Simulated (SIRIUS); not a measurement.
## YS under changes of volume

One of the cells (21.066 Å³/atom); the others are scaled copies at fixed shape and fractional positions:

```
Y S
1.0
     0.00000    2.76182    2.76182
     2.76182    0.00000    2.76182
     2.76182    2.76182    0.00000
Y S
1 1
Direct
  0.50000 0.50000 0.50000
  0.00000 0.00000 0.00000
```

| Item | Value |
| --- | --- |
| Program | SIRIUS 7.12.0 |
| Functional | PBE |
| Potentials or basis | PseudoDojo 0.4.1 PBE standard (scalar relativistic) |
| Cutoff | 983 eV |
| Density cutoff | 3932 eV |
| k mesh | 8 × 8 × 8 |
| Occupations | fermi-dirac, width 0.05 eV |
| Spin | no spin polarisation |

```csv
volume (Å³/atom),energy over the lowest point (meV/atom),pressure (GPa)
19.414,48.78,9.7
19.827,27.29,7.0
20.240,12.43,4.6
21.066,0.00,0.4
21.479,?,?
21.892,6.96,-3.0
```

Problem. What does the run at 21.479 Å³/atom give?

Solution. Energy over the lowest point 1.30 meV/atom; pressure -1.4 GPa.

Worked out: A Birch-Murnaghan fit of order 3 (a polynomial in V^(-2/3)) to the other rows has its minimum at 21.15 Å³/atom with B0 = V·E''(V) = 94 GPa and B' = 4.3. It gives 1.30 meV/atom at 21.479 Å³/atom, against the run's 1.30, and -dE/dV = -1.4 GPa, against -1.4.

Energies are extrapolated to zero smearing.

Cost: 6 timed runs behind this (PBE single point; inputs of 2 atoms) took 15 to 17 s of wall time each (median 16 s), on one thread of AMD EPYC 9R45 (Zen 5). The hosts were shared, so the times are rough.
